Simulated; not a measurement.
**Relaxation of HgO**

Theory: DFT PBEsol, scalar-relativistic, plane waves, PAW. Settings: 420 eV cutoff, 14×14×14 k-mesh, Gaussian smearing of 0.10 eV, no spin polarisation.

What was changed in HgTe: Te → O on all its sites, cell and atoms relaxed.

Spin–orbit coupling is left out, which can shift energies with elements as heavy as these.

Command:

```bash
dft run input.yaml --threads 1 --pin off --max-ram 2560MiB --backend cpu --events-out ev --progress --plain --runs-dir out
```

Input:

```yaml
crystal:
  lattice:
    - [0.0, 2.6550805404, 2.6550805404]
    - [2.6550805404, 0.0, 2.6550805404]
    - [2.6550805404, 2.6550805404, 0.0]
  atoms:
    - { symbol: Hg, position: [0.0, 0.0, 0.0] }
    - { symbol: O, position: [0.25, 0.25, 0.25] }
basis:
  ecutwfc: 420
kpoints:
  mp_grid: { grid: [14, 14, 14] }
hamiltonian:
  xc: pbesol
scf:
  occupations: { method: gaussian, width: 0.1 }
output:
  forces: true
  stress: true
  eigenvalues: true
  write_density: true
  write_potential: true
  elf: true
  volumetric_format: npy
relax:
  adjacent_minimum: "off"
  f_tol: 0.01
  max_steps: 60
  cell: { stress_tol: 0.1 }
```

F is the free energy. Steps run on the plane waves of an earlier cell, but the last one, and at times one on the way, on a freshly chosen basis, so a repeated geometry can differ a little in energy.

Steps:

| step | F − F(1) (eV) | largest force component (eV/Å) | V (Å³/atom) | P (GPa) |
| --- | --- | --- | --- | --- |
| 1 | 0.0000 | 0.000 | 18.717 | -5.25 |
| 2 | -0.0452 | 0.000 | 17.393 | 1.01 |
| 3 | -0.0453 | 0.000 | 17.593 | -0.12 |
| 4 | -0.0454 | 0.000 | 17.571 | 0.00 |
| 5 | -0.0412 | 0.000 | 17.571 | -0.19 |
| 6 | -0.0414 | 0.000 | 17.538 | 0.00 |
| 7 | -0.0413 | 0.000 | 17.538 | -0.01 |

Relaxed structure:

```xyz
2
Lattice="0.0000 2.5981 2.5981 2.5981 0.0000 2.5981 2.5981 2.5981 0.0000" Properties=species:S:1:pos:R:3 pbc="T T T"
Hg    0.0000    0.0000    0.0000
O     1.2991    1.2991    1.2991
```

It takes space group F-43m (No. 216, cubic). The conventional cell has a = 5.196 Å, b = 5.196 Å, c = 5.196 Å, α = 90.00°, β = 90.00°, γ = 90.00°. Hg (site symmetry -43m) is surrounded by 4 O at 2.25 Å. Around O (site symmetry -43m) lie 4 Hg at 2.25 Å.

The run converged. The run took 61 s on 1 thread of Intel(R) Xeon(R) Platinum 8488C (Sapphire Rapids), with other jobs on the host, peak memory 0.45 GiB.